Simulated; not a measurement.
Crystal: TlBr.

```
CELL_PARAMETERS angstrom
3.98000 0.00000 0.00000
0.00000 3.98000 0.00000
0.00000 0.00000 3.98000
ATOMIC_POSITIONS crystal
Tl 0.00000 0.00000 0.00000
Br 0.50000 0.50000 0.50000
```

Program: an electronic-structure code. Alike in all runs: potentials or basis built-in PAW; cell as given; smearing fermi-dirac 0.05 eV.

Task: Order these runs on this cell by their band gap on the k mesh, lowest first.
A. level r2SCAN0; spin off; k mesh 4 × 4 × 4; cutoff (eV) 500; points for each segment of the path 4; mesh quality not flagged
B. level HSE06; spin SOC, no magnetisation; k mesh 3 × 3 × 3; cutoff (eV) 420; mesh quality coarse
C. level HSEsol; spin off; k mesh 4 × 4 × 4; cutoff (eV) 420; points for each segment of the path 4; mesh quality not flagged
D. level r2SCANh; spin off; k mesh 4 × 4 × 4; cutoff (eV) 500; points for each segment of the path 4; mesh quality not flagged
E. level PBE0; spin off; k mesh 4 × 4 × 4; cutoff (eV) 420; points for each segment of the path 4; mesh quality not flagged

Result: C (2.42 eV), D (2.77 eV), E (3.18 eV), A (3.49 eV), B (3.99 eV).

Caveats: some runs use coarse meshes; spin-orbit coupling is left out, which as a rule narrows the gap of such compounds by several tenths of an eV (some runs); odd divisions of the mesh miss points on the zone boundary, where band edges often lie, so the gap on the mesh can be too wide (some runs).

A k mesh can miss the band edges, odd and even meshes differently.

Wall time of the runs with 2 atoms in the input: HSE06 single point with spin-orbit coupling, 80 s; HSEsol band structure, 2.5 min; r2SCANh band structure, 3.5 min; PBE0 band structure, 3.6 min; r2SCAN0 band structure, 4.5 min. They ran on 2 threads of Intel Xeon at 2.5 GHz (Skylake/Cascade Lake). This isn't a like-for-like benchmark. The hosts were shared, so the times are rough. The program was a development build.
